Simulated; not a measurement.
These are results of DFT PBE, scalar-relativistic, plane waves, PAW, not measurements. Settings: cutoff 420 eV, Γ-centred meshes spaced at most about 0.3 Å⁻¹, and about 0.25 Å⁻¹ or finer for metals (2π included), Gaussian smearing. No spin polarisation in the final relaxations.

Temperature and zero-point effects are left out. Lower structures may exist.

Question: Order these relaxed structures of MgZn₂O₃ by energy, lowest first, with the energy over the lowest of them.
A.

```
CELL_PARAMETERS angstrom
3.04791 0.00000 0.00000
-1.52395 2.63957 0.00000
0.00000 0.00000 7.43802
ATOMIC_POSITIONS crystal
Mg 0.00000 0.00000 0.00000
Zn 0.33333 0.66667 0.66864
Zn 0.66667 0.33333 0.33136
O 0.33333 0.66667 0.16055
O 0.66667 0.33333 0.83945
O 0.00000 0.00000 0.50000
```

B.

```
CELL_PARAMETERS angstrom
4.77088 0.00000 0.00000
-2.38544 4.13170 0.00000
0.00000 0.00000 3.67257
ATOMIC_POSITIONS crystal
Mg 0.00000 0.00000 0.50000
Zn 0.33333 0.66667 0.00000
Zn 0.66667 0.33333 0.00000
O 0.00000 0.00000 0.00000
O 0.33333 0.66667 0.50000
O 0.66667 0.33333 0.50000
```

C.

```
CELL_PARAMETERS angstrom
4.49801 0.00000 0.00000
0.00000 4.49801 0.00000
0.00000 0.00000 3.80953
ATOMIC_POSITIONS crystal
Mg 0.00000 0.00000 0.50000
Zn 0.50000 0.00000 0.00000
Zn 0.00000 0.50000 0.00000
O 0.50000 0.00000 0.50000
O 0.00000 0.50000 0.50000
O 0.00000 0.00000 0.00000
```

Answer: A (0 meV/atom), C (280 meV/atom), B (548 meV/atom). Forms: A Mg and Zn ordered on rock salt sites, P-3m1; C P4/mmm; B P6/mmm. Counting O atoms around Mg and Zn (those within 1.25 times the shortest such distance or 1.15 times the sum of covalent radii, 1.27 where that leaves under three; a plus sign parts nearer from farther groups): A has Mg 6, Zn 6; C has Mg 2+4, Zn 2+2; B has Mg 2, Zn 2.

A magnetic state wasn't ruled out in cells without spin, among them P4/mmm, P6/mmm. The P-3m1 cell at 10.0 Å³/atom was relaxed from a Materials Project cell. With atoms moved at random, P-3m1 came back. Other cells relaxed within their symmetry can be saddle points. Some structure types and database cells were kept out of the candidates from the start, so a known form may be missing.

Run times: 3 of the runs behind this (PBE cell relaxation; inputs of 6 atoms) needed 51 to 85 s of wall time each, on one thread of AMD EPYC 7R43 (Zen 3). Launch command: `dft run input.yaml --threads 1 --pin off --max-ram 2560MiB --backend cpu --events-out ev --progress --plain --runs-dir out`. The hosts were shared, and the program was a development build.
